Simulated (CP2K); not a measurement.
# TiPd (Pm-3m) in CP2K: equation of state

Aim: energy against volume of TiPd in PBE, for its equilibrium volume and stiffness.

Everything below comes from runs of CP2K 2026.2. Logs are shortened: lines on timing, memory, paths and dates and some standing lists are left out, and cuts for length are marked.

### 1 The structure

It takes space group Pm-3m (No. 221, cubic). The conventional cell has a = 3.180 Å, b = 3.180 Å, c = 3.180 Å, α = 90.00°, β = 90.00°, γ = 90.00°. Pd (site symmetry m-3m) is surrounded by 8 Ti at 2.75 Å. Ti (site symmetry m-3m) has 8 Pd at 2.75 Å as nearest neighbours.

### 2 Single point, PBE, 16.08 Å³/atom

tipd_eos.inp reads:

```
&GLOBAL
  PROJECT tipd_eos
  RUN_TYPE ENERGY_FORCE
  PRINT_LEVEL LOW
&END GLOBAL
&FORCE_EVAL
  METHOD QS
  STRESS_TENSOR ANALYTICAL
  &DFT
    BASIS_SET_FILE_NAME BASIS_MOLOPT_UZH
    POTENTIAL_FILE_NAME POTENTIAL_UZH
    &MGRID
      CUTOFF 500
      REL_CUTOFF 60
      NGRIDS 4
    &END MGRID
    &QS
      METHOD GPW
      EPS_DEFAULT 1.0E-10
    &END QS
    &KPOINTS
      SCHEME MONKHORST-PACK 8 8 8
      GAMMA_CENTERED T
      SYMMETRY T
      SYMMETRY_BACKEND SPGLIB
    &END KPOINTS
    &SCF
      SCF_GUESS ATOMIC
      EPS_SCF 1.0E-6
      MAX_SCF 100
      ADDED_MOS 16
      CHOLESKY OFF
      EPS_EIGVAL 1.0E-7
      &DIAGONALIZATION ON
        ALGORITHM STANDARD
      &END DIAGONALIZATION
      &MIXING ON
        METHOD BROYDEN_MIXING
        ALPHA 0.4
        BETA 1.5
        NBUFFER 8
      &END MIXING
      &SMEAR ON
        METHOD FERMI_DIRAC
        ELECTRONIC_TEMPERATURE 580.23
      &END SMEAR
    &END SCF
    &XC
      &XC_FUNCTIONAL PBE
      &END XC_FUNCTIONAL
    &END XC
    &PRINT
      &KPOINTS ON
      &END KPOINTS
      &MULLIKEN ON
        &EACH
          QS_SCF 0
          GEO_OPT 0
          CELL_OPT 0
          MD 0
        &END EACH
        ADD_LAST NUMERIC
      &END MULLIKEN
      &MO ON
        ENERGIES T
        OCCUPATION_NUMBERS T
        &EACH
          QS_SCF 0
          GEO_OPT 0
          CELL_OPT 0
          MD 0
        &END EACH
        ADD_LAST NUMERIC
      &END MO
    &END PRINT
  &END DFT
  &SUBSYS
    &CELL
      ABC 3.1800000000 3.1800000000 3.1800000000
      ALPHA_BETA_GAMMA 90.0000000000 90.0000000000 90.0000000000
      PERIODIC XYZ
    &END CELL
    &COORD
      Pd  0.0000000000 0.0000000000 0.0000000000
      Ti  1.5900000000 1.5900000000 1.5900000000
    &END COORD
    &KIND Pd
      BASIS_SET TZVP-MOLOPT-PBE-GTH-q18
      POTENTIAL GTH-PBE-q18
    &END KIND
    &KIND Ti
      BASIS_SET TZVP-MOLOPT-PBE-GTH-q12
      POTENTIAL GTH-PBE-q12
    &END KIND
    &PRINT
      &ATOMIC_COORDINATES ON
      &END ATOMIC_COORDINATES
      &CELL ON
      &END CELL
    &END PRINT
  &END SUBSYS
  &PRINT
    &FORCES ON
    &END FORCES
    &STRESS_TENSOR ON
    &END STRESS_TENSOR
  &END PRINT
&END FORCE_EVAL
```

Potentials or basis: POTENTIAL_UZH Pd GTH-PBE-q18, Ti GTH-PBE-q12; TZVP-MOLOPT-PBE-GTH basis.

On the command line:

```bash
OMP_NUM_THREADS=1 cp2k.psmp -i tipd_eos.inp -o tipd_eos.out
```

tipd_eos.out:

```text

 CP2K| version string:                                       CP2K version 2026.2
 CP2K| Input file name                                              tipd_eos.inp

 GLOBAL| Force Environment number                                              1
 GLOBAL| Basis set file name                                    BASIS_MOLOPT_UZH
 GLOBAL| Potential file name                                       POTENTIAL_UZH
 GLOBAL| MM Potential file name                                     MM_POTENTIAL
 GLOBAL| Coordinate file name                                      __STD_INPUT__
 GLOBAL| Method name                                                        CP2K
 GLOBAL| Project name                                                   tipd_eos
 GLOBAL| Run type                                                   ENERGY_FORCE
 GLOBAL| FFT library                                                       FFTW3
[... 8 lines left out ...]
 GLOBAL| CPU model name                                                  UNKNOWN

 CELL| Volume [angstrom^3]:                                            32.157432
 CELL| Vector a [angstrom]:       3.180     0.000     0.000   |a| =     3.180000
 CELL| Vector b [angstrom]:       0.000     3.180     0.000   |b| =     3.180000
 CELL| Vector c [angstrom]:       0.000     0.000     3.180   |c| =     3.180000
 CELL| Angle (b,c), alpha [degree]:                                    90.000000
 CELL| Angle (a,c), beta  [degree]:                                    90.000000
 CELL| Angle (a,b), gamma [degree]:                                    90.000000
 CELL| Numerically orthorhombic:                                             YES
 CELL| Periodicity                                                           XYZ

 CELL_REF| Volume [angstrom^3]:                                        32.157432
 CELL_REF| Vector a [angstrom     3.180     0.000     0.000   |a| =     3.180000
 CELL_REF| Vector b [angstrom     0.000     3.180     0.000   |b| =     3.180000
 CELL_REF| Vector c [angstrom     0.000     0.000     3.180   |c| =     3.180000
 CELL_REF| Angle (b,c), alpha [degree]:                                90.000000
 CELL_REF| Angle (a,c), beta  [degree]:                                90.000000
 CELL_REF| Angle (a,b), gamma [degree]:                                90.000000
 CELL_REF| Numerically orthorhombic:                                         YES
 CELL_REF| Periodicity                                                       XYZ

[... 9 lines left out ...]

  Total number of            - Atomic kinds:                                   2
                             - Atoms:                                          2
                             - Shell sets:                                     2
                             - Shells:                                        22
                             - Primitive Cartesian functions:                 13
                             - Cartesian basis functions:                     82
                             - Spherical basis functions:                     70

  Maximum angular momentum of- Orbital basis functions:                        3
                             - Local part of the GTH pseudopotential:          2
                             - Non-local part of the GTH pseudopotential:      4

 MODULE QUICKSTEP: ATOMIC COORDINATES IN ANGSTROM

   Atom Kind Element         X             Y             Z       Z(eff)     Mass
      1    1 Pd   46      0.000000      0.000000      0.000000  18.0000 106.4200
      2    2 Ti   22      1.590000      1.590000      1.590000  12.0000  47.8670

 SCF PARAMETERS         Density guess:                                    ATOMIC
                        --------------------------------------------------------
                        max_scf:                                             100
[... 7 lines left out ...]
                        --------------------------------------------------------
                        level_shift [a.u.]:                             0.000000
                        added MOs                                        16    0
                        --------------------------------------------------------
                        Mixing method:                            BROYDEN_MIXING
                                                charge density mixing in g-space
                        --------------------------------------------------------
                        Smear method:                                FERMI_DIRAC
                        Electronic temperature [K]:                        580.2
                        Electronic temperature [a.u.]:                  1.84E-03
                        Accuracy threshold:                             1.00E-10
                        --------------------------------------------------------
                        No outer SCF

[... 47 lines left out ...]
    11 Broy./Diag. 0.40E+00    4.2     0.00007065      -184.7555765044 -4.47E-05
    12 Broy./Diag. 0.40E+00    4.2     0.00000410      -184.7556030455 -2.65E-05
    13 Broy./Diag. 0.40E+00    4.2     0.00000371      -184.7556083496 -5.30E-06
    14 Broy./Diag. 0.40E+00    4.2     0.00000038      -184.7556057895  2.56E-06

  *** SCF run converged in    14 steps ***

  Electronic density on regular grids:        -30.0000000001       -0.0000000001
  Core density on regular grids:               29.9999999989       -0.0000000011
  Total charge density on r-space grids:       -0.0000000012
  Total charge density g-space grids:          -0.0000000012

  Overlap energy of the core charge distribution:               0.00000000000000
  Self energy of the core charge distribution:               -327.78386994780857
  Core Hamiltonian energy:                                     80.01243004830526
  Hartree energy:                                              82.92159247574995
  Exchange-correlation energy:                                -19.90467950553821
  Electronic entropic energy:                                  -0.00107886081167
  Fermi energy:                                                 0.49011798145275

  Total energy:                                              -184.75560578952334
  Total energy (extrapolated to T->0):                       -184.75506635911751

 MO| EIGENVALUES AND OCCUPATION NUMBERS FOR K POINT 1
 MO|
 MO|  Index      Eigenvalue [a.u.]        Eigenvalue [eV]             Occupation
 MO|      1              -2.631315             -71.601735               2.000000
 MO|      2              -1.621482             -44.122773               2.000000
 MO|      3              -1.376344             -37.452235               2.000000
 MO|      4              -1.376335             -37.451985               2.000000
 MO|      5              -1.376335             -37.451985               2.000000
 MO|      6              -0.750757             -20.429142               2.000000
[... 23 lines left out ...]
 MO|     30               1.591303              43.301548               0.000000
 MO|     31               1.591303              43.301548               0.000000
 MO| Sum:                                                              31.999885
 MO| E(Fermi):            0.490118 a.u.         13.336789 eV

 MO| EIGENVALUES AND OCCUPATION NUMBERS FOR K POINT 2
 MO|
 MO|  Index      Eigenvalue [a.u.]        Eigenvalue [eV]             Occupation
 MO|      1              -2.631346             -71.602572               2.000000
 MO|      2              -1.621666             -44.127774               2.000000
 MO|      3              -1.376402             -37.453810               2.000000
 MO|      4              -1.376384             -37.453321               2.000000
 MO|      5              -1.375771             -37.436630               2.000000
 MO|      6              -0.750887             -20.432670               2.000000
[... 435 lines left out ...]
 MO| EIGENVALUES AND OCCUPATION NUMBERS FOR K POINT 14
 MO|
 MO|  Index      Eigenvalue [a.u.]        Eigenvalue [eV]             Occupation
 MO|      1              -2.631378             -71.603448               2.000000
 MO|      2              -1.621844             -44.132620               2.000000
 MO|      3              -1.376708             -37.462135               2.000000
 MO|      4              -1.376475             -37.455795               2.000000
 MO|      5              -1.374946             -37.414188               2.000000
 MO|      6              -0.751806             -20.457679               2.000000
[... 23 lines left out ...]
 MO|     30               1.374735              37.408429               0.000000
 MO|     31               1.445286              39.328222               0.000000
 MO| Sum:                                                              29.996230
 MO| E(Fermi):            0.490118 a.u.         13.336789 eV

 [... the levels of further k-points ...]

 !-----------------------------------------------------------------------------!
                     Mulliken Population Analysis

 #  Atom  Element  Kind  Atomic population                           Net charge
       1     Pd       1         18.155341                             -0.155341
       2     Ti       2         11.844659                              0.155341
 # Total charge                             30.000000                  0.000000

 !-----------------------------------------------------------------------------!

 ENERGY| Total FORCE_EVAL ( QS ) energy [hartree]           -184.755605908683606

 FORCES| Atomic forces [hartree/bohr]
 FORCES|   Atom     x               y               z               |f|
 FORCES|      1  3.38382829E-11  3.37919481E-11  3.40193999E-11   5.86876879E-11
 FORCES|      2  1.96270651E-12  2.00796787E-12  1.81399956E-12   3.34286497E-12
 FORCES| Sum     3.58009894E-11  3.57999159E-11  3.58333995E-11
 FORCES| Total atomic force                                       6.20272307E-11

 STRESS| Analytical stress tensor [bar]
 STRESS|                        x                   y                   z
 STRESS|      x        3.11252290835E+03  -1.46804777057E-07  -5.77397078490E-07
 STRESS|      y       -1.46804777057E-07   3.11252290831E+03  -6.38698009425E-07
 STRESS|      z       -5.77397078490E-07  -6.38698009425E-07   3.11252290831E+03
 STRESS| 1/3 Trace                                             3.11252290832E+03
 STRESS| Determinant                                           3.01534958669E+10

 STRESS| Eigenvectors and eigenvalues of the analytical stress tensor [bar]
 STRESS|                        1                   2                   3
 STRESS| Eigenvalues   3.11252290738E+03   3.11252290848E+03   3.11252290911E+03
 STRESS|      x           0.522157651757      0.749537123862     -0.406872813868
 STRESS|      y           0.516857201649     -0.657595972436     -0.548111457770
 STRESS|      z           0.678387809306     -0.075905447687      0.730772429144
```

Wall time 73 s (1 thread of Arm Neoverse V2, shared host); peak memory 0.36 GiB.

Results:

- Free energy: -5027.4557 eV
- Pressure: 0.3 GPa
- Band gap on the k mesh: none (metal or under the smearing width)
- Mulliken charges: Pd -0.16; Ti +0.16 e

Caveat: Mulliken charges move with the basis; the basis of atomic orbitals isn't converged, which shifts pressures, moduli and gaps.

### 3 Single point, PBE, 15.76 Å³/atom (volume scaled by 0.98)

Changes to tipd_eos.inp since step 2:

```diff
@@ -11,2 +11,3 @@
     POTENTIAL_FILE_NAME POTENTIAL_UZH
+    WFN_RESTART_FILE_NAME previous-RESTART.kp
     &MGRID
@@ -27,3 +28,3 @@
     &SCF
-      SCF_GUESS ATOMIC
+      SCF_GUESS RESTART
       EPS_SCF 1.0E-6
@@ -78,3 +79,3 @@
     &CELL
-      ABC 3.1800000000 3.1800000000 3.1800000000
+      ABC 3.1586570750 3.1586570750 3.1586570750
       ALPHA_BETA_GAMMA 90.0000000000 90.0000000000 90.0000000000
@@ -84,3 +85,3 @@
       Pd  0.0000000000 0.0000000000 0.0000000000
-      Ti  1.5900000000 1.5900000000 1.5900000000
+      Ti  1.5793285375 1.5793285375 1.5793285375
     &END COORD
```

Potentials or basis: POTENTIAL_UZH Pd GTH-PBE-q18, Ti GTH-PBE-q12; TZVP-MOLOPT-PBE-GTH basis.

On the command line:

```bash
OMP_NUM_THREADS=1 cp2k.psmp -i tipd_eos.inp -o tipd_eos.out
```

Wall time 58 s (1 thread of Arm Neoverse V2, shared host); peak memory 0.36 GiB.

It converged, with:

```yaml
Free_energy: -5027.4481 eV
Pressure: 3.5 GPa
Band_gap_on_the_k_mesh: none (metal or under the smearing width)
Mulliken_charges: Pd -0.15; Ti +0.15 e
```

Caveat: Mulliken charges move with the basis; the basis of atomic orbitals isn't converged, which shifts pressures, moduli and gaps.

### 4 Single point, PBE, 16.40 Å³/atom (volume scaled by 1.02)

Changes to tipd_eos.inp since step 3:

```diff
@@ -79,3 +79,3 @@
     &CELL
-      ABC 3.1586570750 3.1586570750 3.1586570750
+      ABC 3.2010602164 3.2010602164 3.2010602164
       ALPHA_BETA_GAMMA 90.0000000000 90.0000000000 90.0000000000
@@ -85,3 +85,3 @@
       Pd  0.0000000000 0.0000000000 0.0000000000
-      Ti  1.5793285375 1.5793285375 1.5793285375
+      Ti  1.6005301082 1.6005301082 1.6005301082
     &END COORD
```

On the command line:

```bash
OMP_NUM_THREADS=1 cp2k.psmp -i tipd_eos.inp -o tipd_eos.out
```

Run time: 77 s. Hardware: 1 thread of Arm Neoverse V2, shared host; peak memory 0.36 GiB.

It converged, with:

```yaml
Free_energy: -5027.4510 eV
Pressure: -2.6 GPa
Band_gap_on_the_k_mesh: none (metal or under the smearing width)
Mulliken_charges: Pd -0.16; Ti +0.16 e
```

Caveat: Mulliken charges move with the basis; the basis of atomic orbitals isn't converged, which shifts pressures, moduli and gaps.

### 5 Single point, PBE, 15.44 Å³/atom (volume scaled by 0.96)

Changes to tipd_eos.inp since step 4:

```diff
@@ -79,3 +79,3 @@
     &CELL
-      ABC 3.2010602164 3.2010602164 3.2010602164
+      ABC 3.1370217585 3.1370217585 3.1370217585
       ALPHA_BETA_GAMMA 90.0000000000 90.0000000000 90.0000000000
@@ -85,3 +85,3 @@
       Pd  0.0000000000 0.0000000000 0.0000000000
-      Ti  1.6005301082 1.6005301082 1.6005301082
+      Ti  1.5685108792 1.5685108792 1.5685108792
     &END COORD
```

On the command line:

```bash
OMP_NUM_THREADS=1 cp2k.psmp -i tipd_eos.inp -o tipd_eos.out
```

Wall time 71 s (1 thread of Arm Neoverse V2, shared host); peak memory 0.36 GiB.

Results (log left out):

* Free energy: -5027.4267 eV
* Pressure: 7.2 GPa
* Band gap on the k mesh: none (metal or under the smearing width)
* Mulliken charges: Pd -0.14; Ti +0.14 e

Caveat: Mulliken charges move with the basis; the basis of atomic orbitals isn't converged, which shifts pressures, moduli and gaps.

### 6 Single point, PBE, 16.72 Å³/atom (volume scaled by 1.04)

Changes to tipd_eos.inp since step 5:

```diff
@@ -79,3 +79,3 @@
     &CELL
-      ABC 3.1370217585 3.1370217585 3.1370217585
+      ABC 3.2218469041 3.2218469041 3.2218469041
       ALPHA_BETA_GAMMA 90.0000000000 90.0000000000 90.0000000000
@@ -85,3 +85,3 @@
       Pd  0.0000000000 0.0000000000 0.0000000000
-      Ti  1.5685108792 1.5685108792 1.5685108792
+      Ti  1.6109234520 1.6109234520 1.6109234520
     &END COORD
```

Potentials or basis: POTENTIAL_UZH Pd GTH-PBE-q18, Ti GTH-PBE-q12; TZVP-MOLOPT-PBE-GTH basis.

On the command line:

```bash
OMP_NUM_THREADS=1 cp2k.psmp -i tipd_eos.inp -o tipd_eos.out
```

It took 74 s on 1 thread of Arm Neoverse V2, shared host; peak memory 0.35 GiB.

Results (log left out):

* Free energy: -5027.4354 eV
* Pressure: -5.2 GPa
* Band gap on the k mesh: none (metal or under the smearing width)
* Mulliken charges: Pd -0.17; Ti +0.17 e

Caveat: Mulliken charges move with the basis; the basis of atomic orbitals isn't converged, which shifts pressures, moduli and gaps.

### 7 Single point, PBE, 15.11 Å³/atom (volume scaled by 0.94)

Changes to tipd_eos.inp since step 6:

```diff
@@ -79,3 +79,3 @@
     &CELL
-      ABC 3.2218469041 3.2218469041 3.2218469041
+      ABC 3.1150838257 3.1150838257 3.1150838257
       ALPHA_BETA_GAMMA 90.0000000000 90.0000000000 90.0000000000
@@ -85,3 +85,3 @@
       Pd  0.0000000000 0.0000000000 0.0000000000
-      Ti  1.6109234520 1.6109234520 1.6109234520
+      Ti  1.5575419129 1.5575419129 1.5575419129
     &END COORD
```

On the command line:

```bash
OMP_NUM_THREADS=1 cp2k.psmp -i tipd_eos.inp -o tipd_eos.out
```

It took 64 s on 1 thread of Arm Neoverse V2, shared host; peak memory 0.36 GiB.

The run converged. Its results:

```
Free energy            : -5027.3900 eV
Pressure               : 11.2 GPa
Band gap on the k mesh : none (metal or under the smearing width)
Mulliken charges       : Pd -0.13; Ti +0.13 e
```

Caveat: Mulliken charges move with the basis; the basis of atomic orbitals isn't converged, which shifts pressures, moduli and gaps.

### 8 Single point, PBE, 17.04 Å³/atom (volume scaled by 1.06)

Changes to tipd_eos.inp since step 7:

```diff
@@ -79,3 +79,3 @@
     &CELL
-      ABC 3.1150838257 3.1150838257 3.1150838257
+      ABC 3.2423687753 3.2423687753 3.2423687753
       ALPHA_BETA_GAMMA 90.0000000000 90.0000000000 90.0000000000
@@ -85,3 +85,3 @@
       Pd  0.0000000000 0.0000000000 0.0000000000
-      Ti  1.5575419129 1.5575419129 1.5575419129
+      Ti  1.6211843877 1.6211843877 1.6211843877
     &END COORD
```

On the command line:

```bash
OMP_NUM_THREADS=1 cp2k.psmp -i tipd_eos.inp -o tipd_eos.out
```

Run time: 57 s. Hardware: 1 thread of Arm Neoverse V2, shared host; peak memory 0.35 GiB.

It converged, with:

* Free energy: -5027.4099 eV
* Pressure: -7.5 GPa
* Band gap on the k mesh: none (metal or under the smearing width)
* Mulliken charges: Pd -0.17; Ti +0.17 e

Caveat: Mulliken charges move with the basis; the basis of atomic orbitals isn't converged, which shifts pressures, moduli and gaps.

### 9 Equation of state, PBE

Potentials or basis: POTENTIAL_UZH Pd GTH-PBE-q18, Ti GTH-PBE-q12; TZVP-MOLOPT-PBE-GTH basis.

This step only gathers the single runs of the series.

What came out:

| Item | Value |
| --- | --- |
| Equilibrium volume | 16.11 Å³/atom |
| Bulk modulus | 151 GPa |
| Pressure derivative of the bulk modulus | 4.6 |

Energy against volume, from the lowest point:
| volume (Å³/atom) | energy (meV/atom) |
| --- | --- |
| 15.114 | 32.85 |
| 15.436 | 14.49 |
| 15.757 | 3.81 |
| 16.079 | 0.00 |
| 16.400 | 2.33 |
| 16.722 | 10.16 |
| 17.043 | 22.90 |

Caveat: the basis of atomic orbitals isn't converged, which shifts pressures, moduli and gaps.
